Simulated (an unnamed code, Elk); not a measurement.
## BiTe: Kohn–Sham core eigenvalues

```yaml
crystal:
  lattice:
    - [0.00000, 3.25332, 3.25332]
    - [3.25332, 0.00000, 3.25332]
    - [3.25332, 3.25332, 0.00000]
  atoms:
    - { symbol: Bi, position: [0.00000, 0.00000, 0.00000] }
    - { symbol: Te, position: [0.50000, 0.50000, 0.50000] }
```

Atoms are numbered in the order listed.

Conventional cell: a = 6.507 Å, b = 6.507 Å, c = 6.507 Å, α = 90.00°, β = 90.00°, γ = 90.00°. Bi (atom 1) has 6 Te at 3.25 Å as nearest neighbours. Te (atom 2) has 6 Bi at 3.25 Å as nearest neighbours.

Structure from Materials Project entry mp-567362 (possibly hypothetical), not relaxed further.

All numbers below come from Elk 11.2.3 with local patches, DFT, PBE, all-electron APW+lo, Dirac cores, scalar-relativistic bands.

The runs use a Γ-centred 9×9×9 k mesh, Fermi–Dirac smearing of 0.0272 eV, R·Kmax = 8 on the mean sphere radius, lmax = 10, no spin polarisation; the unnamed code's LAPW agrees with Elk's plain run of this crystal in finding no gap (where the two part, Elk's levels and gaps are left out).

Levels are Kohn–Sham eigenvalues in eV below the Fermi level. Cores are solved by the Dirac equation on point nuclei, without Breit or QED terms; the bands are scalar-relativistic. These are initial-state values: measured binding energies are usually larger (except deep s levels of the heaviest atoms), while splittings and shifts carry over better.

Bi1 (sphere radius 2.80 bohr, 81.07 e inside): 1s 90519.1, 2s 16245.6, 2p1/2 15605.8, 2p3/2 13285.6, 3s 3918.0, 3p1/2 3629.5, 3p3/2 3109.9, 3d3/2 2638.4, 3d5/2 2528.3, 4s 896.20, 4p1/2 770.83, 4p3/2 642.80, 4d3/2 439.24, 4d5/2 415.35, 4f5/2 151.22, 4f7/2 145.73, 5s 153.36, 5p1/2 109.94, 5p3/2 85.30
Te2 (sphere radius 2.60 bohr, 49.87 e inside): 1s 31602.7, 2s 4841.0, 2p1/2 4535.3, 2p3/2 4260.8, 3s 959.89, 3p1/2 834.21, 3p3/2 783.04, 3d3/2 561.44, 3d5/2 550.74, 4s 159.82, 4p1/2 116.63, 4p3/2 106.92

What are the spin–orbit splittings of the core shells of Bi1?

2p 2320.2 eV, 3p 519.6 eV, 3d 110.1 eV, 4p 128.0 eV, 4d 23.9 eV, 4f 5.5 eV, 5p 24.6 eV.

Wall times with 2 atoms in the input: unnamed code, 9.4 s, on one thread (processor not recorded). The unnamed code was a development build.
